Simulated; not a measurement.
TaRu:

```
CELL_PARAMETERS angstrom
3.05300 0.00000 0.00000
0.00000 3.05300 0.00000
0.00000 0.00000 3.38900
ATOMIC_POSITIONS crystal
Ta 0.50000 0.50000 0.50000
Ru 0.00000 0.00000 0.00000
```

Program: an electronic-structure code. Alike in all runs: task single point; potentials or basis built-in PAW; no spin polarisation; cell as given; k mesh 5 × 5 × 4; smearing fermi-dirac 0.05 eV; the mesh is coarse, so values aren't converged.

Question: Order these runs on this cell by their pressure, lowest first.
A. level r2SCANh; cutoff (eV) 500
B. level r2SCAN50; cutoff (eV) 500
C. level HF; cutoff (eV) 420
D. level r2SCAN0; cutoff (eV) 500

Answer: B (-8.3 GPa), D (-4.8 GPa), A (-2.5 GPa), C (9.5 GPa).

Caveats: all runs use coarse meshes; the PAW data sets come from PBE, with cores solved anew for the run's functional, which leaves a small shift of forces and pressure; the thresholds are loose for stress.

Cost: 4 timed runs behind this (inputs of 2 atoms) took 10 to 32 s of wall time each, on one NVIDIA H100 GPU, with 2 threads of AMD EPYC 7R13 (Zen 3). The hosts were shared, and the program was a development build.
